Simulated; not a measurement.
# Which way does BeS + GaSe ⇌ BeSe + GaS run?

Plane-wave DFT with scalar-relativistic PAW potentials, cutoff 420 eV, Γ-centred meshes chosen by cell and gap, Gaussian smearing with energies taken to zero width. Every cell was relaxed (cell and atoms) in a run of its own, within the symmetry of its start. Functional: PBE.

Total energies hold large constants for each element; a whole number of eV per atom of each element is taken off below, which cancels in a balanced reaction.

```csv
compound,lowest structure computed,structures tried,V (Å³/atom),gap on mesh (eV),"E (eV per formula unit, common shift removed)"
BeS,F-43m,6,14.49,3.15,-1.9655
GaSe,R3m,6,28.70,1.34,-1.2886
BeSe,F-43m,3,17.35,2.67,-1.4373
GaS,P6_3/mmc,3,25.36,2.03,-1.4005
```

Problem. Work out the reaction energy at 0 K.

Solution. ΔE = E(BeSe) + E(GaS) − E(BeS) − E(GaSe) = 0.416 eV, or 40 kJ per mole of reaction (104 meV/atom). The left side is lower: Be takes S and Ga takes Se. All four are computed as solids; where they are solids at ordinary conditions entropy changes little. A lower structure that wasn't tried would shift the value, and mixed crystals may lie lower than either side.

Each cell of GaS, GaSe holds layers, and where no dispersion correction was added their binding is poorly described.

Run times: 4 timed runs behind this (PBE cell relaxation; inputs of 2 to 8 atoms) took 1.3 s to 7 min of wall time each, on 1 to 4 threads of various AMD EPYC, Arm Neoverse and Intel Xeon processors. Launch command of the longest: `dft run input.yaml --threads 1 --pin off --max-ram 2560MiB --backend cpu --events-out ev --progress --plain --runs-dir out`. The hosts were shared, and the program was a development build.
